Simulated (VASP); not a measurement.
# Zr3Si (P6_3/mmc) in VASP: reference runs, part 2 of 2

VASP 6.6.1.

## Step 3: Single point, PBE (atoms moved at random, drawn with an rms of 0.05 Å)

INCAR

```
ALGO = Normal
EDIFF = 1E-7
ENCUT = 520
GGA = PE
ISIF = 2
ISMEAR = -1
LASPH = T
LCHARG = T
LELF = T
LREAL = F
LVHAR = T
LWAVE = F
NBANDS = 50
NELM = 80
PREC = Accurate
SIGMA = 0.05
```

KPOINTS

```
k-points
0
Gamma
  5 5 6
```

POSCAR

```
Zr3Si
1.0
    6.1173840222      0.0000000000      0.0000000000
   -3.0586920111      5.2978099679      0.0000000000
    0.0000000000      0.0000000000      4.9710860000
Zr Si
6 2
Direct
    0.1656900000      0.3458800000      0.2447670000
    0.1658310000      0.8211560000      0.2470790000
    0.6535890000      0.8181030000      0.2489550000
    0.8347800000      0.6601160000      0.7495080000
    0.8321880000      0.1746100000      0.7505200000
    0.3444840000      0.1727880000      0.7463770000
    0.3277640000      0.6606820000      0.7411910000
    0.6677130000      0.3365920000      0.2440080000
```

Potentials or basis: VASP PAW PBE potentials, release 64 (Zr_sv, Si).

Launch:

```
cat potpaw_PBE.64/Zr_sv/POTCAR potpaw_PBE.64/Si/POTCAR > POTCAR
mpirun -np 1 vasp_std > vasp.out
```

OUTCAR:

```text
EDIFF = 1E-7
   ENCUT = 520
   GGA = PE
   ISIF = 2
   ISMEAR = -1
   LASPH = T
   LREAL = F
   NELM = 80
   PREC = Accurate

 ion  position               nearest neighbor table
   1  0.166  0.346  0.245-   2 2.91   3 2.94   7 2.98   7 3.01   8 3.02   5 3.03   5 3.07   8 3.10
                             6 3.10   6 3.11   3 3.18   2 3.21
   2  0.166  0.821  0.247-   1 2.91   7 2.99   3 2.99   8 3.01   4 3.03   7 3.04   4 3.05   6 3.10
                             6 3.11   8 3.11   3 3.12   1 3.21
   3  0.654  0.818  0.249-   1 2.94   8 2.99   2 2.99   7 2.99   7 3.06   4 3.07   4 3.07   5 3.12
                             2 3.12   5 3.13   8 3.13   1 3.18
   4  0.835  0.660  0.750-   5 2.96   6 2.99   8 3.00   7 3.01   2 3.03   8 3.04   2 3.05   3 3.07
                             3 3.07   7 3.10   6 3.13   5 3.16
   5  0.832  0.175  0.751-   4 2.96   6 2.98   8 3.00   7 3.00   1 3.03   8 3.05   1 3.07   3 3.12
                             7 3.12   3 3.13   6 3.14   4 3.16
   6  0.344  0.173  0.746-   5 2.98   4 2.99   8 3.01   8 3.03   7 3.04   7 3.08   1 3.10   2 3.10
                             2 3.11   1 3.11   4 3.13   5 3.14
   7  0.328  0.661  0.741-   1 2.98   2 2.99   3 2.99   5 3.00   1 3.01   4 3.01   6 3.04   2 3.04
                             3 3.06   6 3.08   4 3.10   5 3.12
   8  0.668  0.337  0.244-   3 2.99   4 3.00   5 3.00   2 3.01   6 3.01   1 3.02   6 3.03   4 3.04
                             5 3.05   1 3.10   2 3.11   3 3.13

  LATTYP: Found a hexagonal cell.
 ALAT       =     6.1173840222
 C/A-ratio  =     0.8126163049

  Lattice vectors:

 A1 = (   6.1173840222,   0.0000000000,   0.0000000000)
 A2 = (  -3.0586920111,   5.2978099679,   0.0000000000)
 A3 = (   0.0000000000,   0.0000000000,   4.9710860000)

Analysis of symmetry for initial positions (statically):
=====================================================================
 Subroutine PRICEL returns:
 Original cell was already a primitive cell.

 Routine SETGRP: Setting up the symmetry group for a
 hexagonal supercell.

 Subroutine GETGRP returns: Found  1 space group operations
 (whereof  1 operations were pure point group operations)
 out of a pool of 24 trial point group operations.

The static configuration has the point symmetry C_1 .

Analysis of symmetry for dynamics (positions and initial velocities):
=====================================================================
 Subroutine PRICEL returns:
 Original cell was already a primitive cell.

 Routine SETGRP: Setting up the symmetry group for a
 hexagonal supercell.

 Subroutine GETGRP returns: Found  1 space group operations
 (whereof  1 operations were pure point group operations)
 out of a pool of 24 trial point group operations.

The dynamic configuration has the point symmetry C_1 .

 Subroutine INISYM returns: Found  1 space group operations
 (whereof  1 operations are pure point group operations),
 and found     1 'primitive' translations

----------------------------------------------------------------------------------------

                                     Primitive cell

  volume of cell :     161.1066

  direct lattice vectors                    reciprocal lattice vectors
     6.117384022  0.000000000  0.000000000     0.163468567  0.094378621  0.000000000
    -3.058692011  5.297809968  0.000000000     0.000000000  0.188757242  0.000000000
     0.000000000  0.000000000  4.971086000     0.000000000  0.000000000  0.201163287

  length of vectors
[... 56 lines left out ...]
  0.000000  0.400000  0.000000      2.000000
[... 16 lines left out ...]
 -0.400000  0.400000  0.166667      2.000000
 -0.400000 -0.000000  0.166667      2.000000
 [... further k-points ...]
   k-points           NKPTS =     76   k-points in BZ     NKDIM =     76   number of bands    NBANDS=     50
   number of dos      NEDOS =    301   number of ions     NIONS =      8
   total plane-waves  NPLWV =  92160
   dimension x,y,z NGX =    48 NGY =   48 NGZ =   40
   dimension x,y,z NGXF=    96 NGYF=   96 NGZF=   80
   ions per type =               6   2
   NGX,Y,Z   is equivalent  to a cutoff of  13.04, 13.04, 13.38 a.u.
   NGXF,Y,Z  is equivalent  to a cutoff of  26.09, 26.09, 26.75 a.u.
 SYSTEM =  unknown system
   PREC   = accura    normal or accurate (medium, high low for compatibility)
   ISTART =      0    job   : 0-new  1-cont  2-samecut
   ICHARG =      2    charge: 1-file 2-atom 10-const
   ISPIN  =      1    spin polarized calculation?
   LNONCOLLINEAR =      F non collinear calculations
   LSORBIT =      F    spin-orbit coupling
   LASPH  =      T    aspherical Exc in radial PAW
   ENCUT  =  520.0 eV  38.22 Ry    6.18 a.u.  11.37 11.37  9.24*2*pi/ulx,y,z
   NELM   =     80;   NELMIN=  2; NELMDL= -5     # of ELM steps
   EDIFF  = 0.1E-06   stopping-criterion for ELM
   LREAL  =      F    real-space projection
   EDIFFG = 0.1E-05   stopping-criterion for IOM
   NSW    =      0    number of steps for IOM
   IBRION =     -1    ionic relax: 0-MD 1-quasi-New 2-CG
   NFREE  =      0    steps in history (QN), initial steepest desc. (CG)
   ISIF   =      2    stress and relaxation
   ISYM   =      2    0-nonsym 1-usesym 2-fastsym
   POTIM  = 0.5000    time-step for ionic-motion
   TEBEG  =    0.0;   TEEND  =   0.0 temperature during run
   PSTRESS=    0.0 pullay stress
   NELECT =      80.0000    total number of electrons
   NUPDOWN=      -1.0000    fix difference up-down
   EMIN   =  10.00;   EMAX   =-10.00  energy-range for DOS
   EFERMI =   0.00;   METHOD = LEGACY
   ISMEAR =    -1;   SIGMA  =   0.05  broadening in eV -4-tet -1-fermi 0-gaus
   EFERMI_NEDOS =   21; number of points for ismear=-14 and -15
   IALGO  =     38    algorithm
   IMIX   =      4    mixing-type and parameters
     AMIX     =   0.40;   BMIX     =  1.00
     AMIX_MAG =   1.60;   BMIX_MAG =  1.00
  volume/ion in A,a.u.               =      20.14       135.90
  Fermi-wavevector in a.u.,A,eV,Ry     =   1.296384  2.449811 22.866111  1.680612
  Thomas-Fermi vector in A             =   2.427844
   LORBIT       =      0    0 simple, 1 ext, 2 COOP (PROOUT), +10 PAW based schemes
   GGA     = PE    functional components
   LHFCALC =     F    Hartree Fock is set to
   AEXX    =    0.0000 exact exchange contribution
   IVDW    =     0    specifies the selected vdW correction
   LEPSILON=     F    determine dielectric tensor
   LRPA    =     F    only Hartree local field effects (RPA)
 non-spin polarized calculation
  energy-cutoff  :      520.00
  volume of cell :      161.11
 maximum number of plane-waves:      4363
 NGX is ok and might be reduce to    48
   NGX = 23   NGY = 23   NGZ = 19

 number of electron      80.0000001 magnetization

 Free energy of the ion-electron system (eV)
  ---------------------------------------------------
  ext. energy  EPLUGINS =         0.00000000
  ---------------------------------------------------
  free energy    TOTEN  =       -64.83062827 eV

  energy without entropy =      -64.77665292  energy(sigma->0) =      -64.80364060

 E-fermi :   9.6214     XC(G=0): -11.3023

 val. band max:        9.5977129977   @ k =   0.4000   0.4000   0.3333
 cond. band min:       9.6226734795   @ k =   0.4000   0.0000   0.3333
 fundamental gap:      0.0249604819
 Fermi energy:         9.6214002078

 k-point     1 :       0.0000    0.0000    0.0000
  band No.  band energies     occupation
      1     -39.0899      2.00000
      2     -38.9606      2.00000
      3     -38.9205      2.00000
      4     -38.8935      2.00000
      5     -38.8689      2.00000
      6     -38.8183      2.00000
[... 1261 lines left out ...]
     49      11.9956      0.00000
     50      12.1420      0.00000

 [... further k-points ...]
[... 5 lines left out ...]
  --------------------------------------------------------------------------------------
  -------------------------------------------------------------------------------------
  Total       -0.2469066     -1.1216841     -0.6939083      0.3119732      0.0289634      0.0126840
  in kB       -2.4554428    -11.1549530     -6.9007977      3.1025187      0.2880355      0.1261398
  external PRESSURE =      -6.8370645 kB  Pullay stress =       0.0000000 kB

 VOLUME and BASIS-vectors are now :
 -----------------------------------------------------------------------------
  energy-cutoff  :      520.00
  volume of cell :      161.11
      direct lattice vectors                 reciprocal lattice vectors
     6.117384022  0.000000000  0.000000000     0.163468567  0.094378621  0.000000000
    -3.058692011  5.297809968  0.000000000     0.000000000  0.188757242  0.000000000
     0.000000000  0.000000000  4.971086000     0.000000000  0.000000000  0.201163287

 POSITION                                       TOTAL-FORCE (eV/Angst)
 -----------------------------------------------------------------------------------
     -0.04435      1.83241      1.21676         0.276689     -0.366184      0.040135
     -1.49721      4.35033      1.22825         0.085289      0.279871     -0.044222
      1.49593      4.33415      1.23758        -0.280343      0.270447     -0.002852
      3.08758      3.49717      3.72587        -0.120609     -0.223861     -0.046982
      4.55674      0.92505      3.73090        -0.205152     -0.120416     -0.118706
      1.57884      0.91540      3.71030         0.150665      0.167638     -0.045272
     -0.01576      3.50017      3.68452         0.124118      0.179329      0.134543
      3.05513      1.78320      1.21298        -0.030658     -0.186824      0.083356
 -----------------------------------------------------------------------------------
    total drift:                               -0.000006     -0.000043      0.000069

  FREE ENERGIE OF THE ION-ELECTRON SYSTEM (eV)
  ---------------------------------------------------
  free  energy   TOTEN  =       -64.8306282672 eV

  energy  without entropy=      -64.7766529238  energy(sigma->0) =      -64.80364060
```

Wall time 6.3 min (1 thread of Intel Xeon 6975P-C (Granite Rapids), shared host); peak memory 0.57 GiB.

What came out:

```
Free energy            : -64.8306 eV
Pressure               : -0.7 GPa
Largest force          : 0.461 eV/Å
Band gap on the k mesh : none (metal or under the smearing width)
```

Forces in eV/Å, atoms in the order of the input:
```
Zr   0.277 -0.366  0.040
Zr   0.085  0.280 -0.044
Zr  -0.280  0.270 -0.003
Zr  -0.121 -0.224 -0.047
Zr  -0.205 -0.120 -0.119
Zr   0.151  0.168 -0.045
Si   0.124  0.179  0.135
Si  -0.031 -0.187  0.083
```

Stress tensor (GPa, compression positive):
```
-0.25  0.31  0.01
 0.31 -1.12  0.03
 0.01  0.03 -0.69
```
